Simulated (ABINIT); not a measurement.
**SiRu in ABINIT: the effect of functional**

Crystal: SiRu.

```xyz
2
Lattice="2.9161 0.0000 0.0000 0.0000 2.9161 0.0000 0.0000 0.0000 2.9161" Properties=species:S:1:pos:R:3 pbc="T T T"
Ru    0.0000    0.0000    0.0000
Si    1.4581    1.4581    1.4581
```

The cell comes from a database or a generator and needn't be the stable form of this composition.

Alike in all runs:

| Quantity | Value |
| --- | --- |
| Program | ABINIT 10.8.3 (patched build) |
| Task | single point |
| Potentials or basis | JTH PAW PBE v2.0 |
| Cutoff | 490 eV |
| k mesh | 9 × 9 × 9 |
| Occupations | fermi-dirac, width 0.05 eV |
| Spin | no spin polarisation |

Task: One run gave: pressure -6.0 GPa. Which functional did it use?
A. AM05
B. SCAN
C. BLYP
D. PBE
E. PW91

Result: B.

```csv
functional,pressure (GPa)
PBE,5.8
LDA,-5.2
PBEsol,-1.1
RPBE,9.0
BLYP,17.7
AM05,-3.1
r2SCAN,0.5
SCAN,-6.0
revPBE,8.1
PW91,6.8
WC,0.5
```

Caveats: the PAW data sets were made with another functional, which shifts forces and pressure a little (some runs).

Timing: 11 timed runs behind this (inputs of 2 atoms) needed 22 s to 2.2 min of wall time each (median 39 s), on one thread of Arm Neoverse V1. Of these: LDA single point, 22 s; revPBE single point, 30 s; WC single point, 46 s; r2SCAN single point, 2.2 min. This isn't a like-for-like benchmark. The hosts were shared with other jobs.
